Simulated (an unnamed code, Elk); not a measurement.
YbS: eigenvalues along the path

```
Yb S
1.0
     0.00000    2.83850    2.83850
     2.83850    0.00000    2.83850
     2.83850    2.83850    0.00000
Yb S
1 1
Direct
  0.50000 0.50000 0.50000
  0.00000 0.00000 0.00000
```

Atom numbers follow the list: Yb1, S2.

The geometry is COD entry 1538573, unchecked; take it as a test cell.

Semilocal functionals without a Hubbard term describe localised f shells poorly; where the shell is localised, the real material differs.

Spin–orbit coupling is left out, though it moves levels of the heavy atoms by tenths of an eV or more.

Theory: DFT, PBE, all-electron APW+lo, Dirac cores, scalar-relativistic bands in Elk 11.2.3 with local patches.

The runs use a Γ-centred 9×9×9 k mesh, Fermi–Dirac smearing of 0.0272 eV, R·Kmax = 8 on the mean sphere radius, lmax = 10, no spin polarisation; Elk's stock basis has no local orbital for empty d or f shells, so empty levels can lie too high; the unnamed code's LAPW agrees with Elk's plain run of this crystal in finding no gap (where the two part, Elk's levels and gaps are left out).

Path points, in fractions of the reciprocal vectors: Γ (0.000, 0.000, 0.000), X (0.500, 0.000, 0.500), U (0.625, 0.250, 0.625), K (0.375, 0.375, 0.750), L (0.500, 0.500, 0.500), W (0.500, 0.250, 0.750). Levels in eV from the Fermi level; bands 5 to 24, counted from the lowest band of the run. The gap is zero.

```
# k(1/Å) point b5 b6 b7 b8 b9 b10 b11 b12 b13 b14 b15 b16 b17 b18 b19 b20 b21 b22 b23 b24
0.000 Γ -14.14 -2.84 -2.84 -2.84 -0.33 -0.22 -0.22 -0.22 0.02 0.02 0.02 1.00 1.68 1.68 1.68 2.66 2.66 8.10 14.92 14.92
0.158 - -14.08 -3.24 -2.90 -2.90 -0.33 -0.22 -0.22 -0.22 -0.07 -0.02 -0.02 1.32 1.51 1.95 1.95 2.71 3.14 8.42 13.69 13.69
0.316 - -13.92 -4.00 -3.04 -3.04 -0.33 -0.24 -0.24 -0.23 -0.17 -0.07 -0.07 1.12 1.78 2.65 2.65 2.87 4.46 9.30 12.18 12.26
0.474 - -13.73 -4.64 -3.19 -3.19 -0.34 -0.26 -0.26 -0.25 -0.22 -0.09 -0.09 0.65 2.22 3.12 3.62 3.62 6.09 9.97 10.52 11.04
0.632 - -13.57 -4.97 -3.31 -3.31 -0.36 -0.27 -0.27 -0.26 -0.26 -0.10 -0.10 0.22 2.66 3.41 4.68 4.68 7.19 8.29 10.22 10.22
0.791 - -13.49 -4.98 -3.39 -3.39 -0.41 -0.28 -0.27 -0.27 -0.27 -0.10 -0.10 -0.07 2.96 3.70 5.54 5.54 6.35 8.28 10.09 10.09
0.949 - -13.47 -4.81 -3.43 -3.43 -0.50 -0.28 -0.28 -0.26 -0.26 -0.20 -0.10 -0.10 2.89 3.91 5.83 5.94 5.94 8.08 10.86 10.86
1.107 X -13.47 -4.71 -3.44 -3.44 -0.54 -0.28 -0.28 -0.26 -0.26 -0.23 -0.10 -0.10 2.74 3.99 5.82 6.02 6.02 7.88 11.91 11.91
1.237 - -13.44 -4.69 -3.65 -3.49 -0.46 -0.28 -0.28 -0.26 -0.26 -0.23 -0.12 0.01 2.96 4.17 5.78 5.79 5.92 7.99 11.58 11.85
1.368 - -13.38 -4.63 -4.14 -3.60 -0.38 -0.28 -0.28 -0.26 -0.26 -0.23 -0.15 0.44 3.51 4.68 5.26 5.65 5.72 8.23 10.79 11.63
1.498 U -13.31 -4.68 -4.53 -3.75 -0.35 -0.29 -0.29 -0.26 -0.26 -0.23 -0.18 1.13 4.07 4.62 5.23 5.46 5.81 8.48 9.79 11.16
1.634 - -13.28 -4.84 -4.44 -3.85 -0.34 -0.30 -0.28 -0.26 -0.26 -0.23 -0.19 1.53 3.90 4.12 5.42 5.50 6.45 8.57 9.45 10.55
1.769 - -13.27 -4.94 -4.31 -4.01 -0.33 -0.31 -0.28 -0.27 -0.25 -0.23 -0.20 2.19 3.03 4.03 5.38 5.73 7.46 8.44 9.24 9.77
1.905 - -13.27 -4.94 -4.31 -4.01 -0.33 -0.31 -0.28 -0.27 -0.25 -0.23 -0.20 2.19 3.03 4.03 5.38 5.73 7.46 8.44 9.24 9.77
2.040 - -13.28 -4.84 -4.44 -3.85 -0.34 -0.30 -0.28 -0.26 -0.26 -0.23 -0.19 1.53 3.90 4.12 5.42 5.50 6.45 8.57 9.45 10.55
2.176 K -13.31 -4.68 -4.53 -3.75 -0.35 -0.29 -0.29 -0.26 -0.26 -0.23 -0.18 1.13 4.07 4.62 5.23 5.46 5.81 8.48 9.79 11.16
2.323 - -13.24 -5.17 -4.37 -3.89 -0.33 -0.30 -0.29 -0.26 -0.26 -0.22 -0.21 2.12 3.91 4.16 4.63 6.31 6.58 8.69 8.79 10.26
2.469 - -13.24 -5.42 -4.15 -3.95 -0.32 -0.32 -0.29 -0.26 -0.25 -0.22 -0.22 3.26 3.27 3.85 3.98 6.15 7.82 8.33 9.10 9.18
2.616 - -13.34 -5.39 -3.91 -3.88 -0.33 -0.31 -0.28 -0.25 -0.24 -0.22 -0.22 2.71 3.34 3.35 4.50 5.12 7.51 8.34 9.46 9.66
2.763 - -13.51 -5.06 -3.75 -3.58 -0.34 -0.30 -0.27 -0.24 -0.21 -0.21 -0.20 2.28 2.79 2.86 4.04 5.00 6.16 8.53 10.14 10.94
2.910 - -13.74 -4.51 -3.50 -3.29 -0.34 -0.27 -0.26 -0.22 -0.18 -0.18 -0.16 1.98 2.32 2.35 3.18 4.35 4.87 9.80 10.04 12.23
3.056 - -13.94 -3.81 -3.20 -3.05 -0.33 -0.25 -0.24 -0.22 -0.14 -0.12 -0.09 1.79 1.81 1.97 2.52 3.39 3.76 9.14 11.64 12.84
3.203 - -14.09 -3.15 -2.95 -2.90 -0.33 -0.22 -0.22 -0.22 -0.06 -0.03 -0.02 1.30 1.70 1.75 1.92 2.81 2.96 8.38 13.57 13.91
3.350 Γ -14.14 -2.84 -2.84 -2.84 -0.33 -0.22 -0.22 -0.22 0.02 0.02 0.02 1.00 1.68 1.68 1.68 2.66 2.66 8.10 14.92 14.92
3.510 - -14.08 -3.18 -2.94 -2.94 -0.33 -0.22 -0.22 -0.21 -0.06 -0.03 -0.03 1.33 1.82 1.82 1.83 2.92 2.92 8.43 13.39 14.11
3.669 - -13.91 -3.93 -3.20 -3.20 -0.33 -0.25 -0.25 -0.21 -0.15 -0.12 -0.12 1.58 2.22 2.22 2.63 3.63 3.63 9.29 11.60 12.69
3.829 - -13.66 -4.75 -3.50 -3.50 -0.34 -0.27 -0.27 -0.21 -0.20 -0.19 -0.19 1.80 2.81 2.81 3.70 4.62 4.62 9.35 11.13 11.13
3.989 - -13.39 -5.46 -3.77 -3.77 -0.35 -0.29 -0.29 -0.23 -0.23 -0.22 -0.21 2.15 3.56 3.56 4.50 5.73 5.73 8.41 9.64 9.64
4.149 - -13.19 -5.93 -3.95 -3.95 -0.36 -0.31 -0.31 -0.25 -0.25 -0.22 -0.21 2.63 4.36 4.36 4.53 6.67 6.67 8.28 8.45 8.45
4.308 L -13.11 -6.10 -4.01 -4.01 -0.36 -0.31 -0.31 -0.26 -0.26 -0.22 -0.21 2.95 4.24 4.81 4.81 6.93 6.93 8.06 8.06 8.47
4.439 - -13.12 -6.03 -4.03 -4.00 -0.35 -0.31 -0.31 -0.26 -0.26 -0.22 -0.21 2.93 4.07 4.81 4.90 6.71 6.95 8.06 8.11 8.57
4.569 - -13.15 -5.83 -4.10 -3.97 -0.34 -0.31 -0.30 -0.26 -0.25 -0.22 -0.21 2.85 3.60 4.95 5.15 6.04 6.93 8.18 8.21 8.96
4.700 - -13.20 -5.52 -4.18 -3.96 -0.33 -0.31 -0.29 -0.26 -0.25 -0.22 -0.21 2.73 3.09 5.13 5.29 5.41 6.99 8.22 8.59 9.41
4.830 - -13.24 -5.14 -4.25 -4.00 -0.32 -0.31 -0.28 -0.27 -0.25 -0.22 -0.21 2.62 2.72 4.37 5.42 5.59 7.44 8.25 9.05 9.62
4.960 - -13.28 -4.76 -4.30 -4.13 -0.32 -0.32 -0.27 -0.27 -0.25 -0.23 -0.20 2.55 2.55 3.75 5.31 5.91 8.08 8.28 9.39 9.56
5.091 W -13.29 -4.48 -4.32 -4.32 -0.32 -0.32 -0.27 -0.27 -0.25 -0.23 -0.20 2.53 2.53 3.50 5.26 6.04 8.28 8.41 9.48 9.48
5.229 - -13.32 -4.50 -4.34 -4.08 -0.33 -0.30 -0.27 -0.27 -0.25 -0.23 -0.19 1.48 3.44 3.66 5.27 6.04 6.74 8.86 9.95 10.20
5.368 - -13.38 -4.62 -4.00 -3.81 -0.37 -0.29 -0.28 -0.26 -0.26 -0.23 -0.16 0.60 3.26 4.77 4.93 5.80 6.03 8.36 10.94 11.17
5.506 - -13.44 -4.69 -3.62 -3.55 -0.45 -0.28 -0.28 -0.26 -0.26 -0.23 -0.13 0.05 2.95 4.21 5.65 5.78 6.02 8.02 11.60 11.76
5.644 X -13.47 -4.71 -3.44 -3.44 -0.54 -0.28 -0.28 -0.26 -0.26 -0.23 -0.10 -0.10 2.74 3.99 5.82 6.02 6.02 7.88 11.91 11.91
```

Wall times with 2 atoms in the input: unnamed code, 28 s, on one thread (processor not recorded). The unnamed code was a development build.
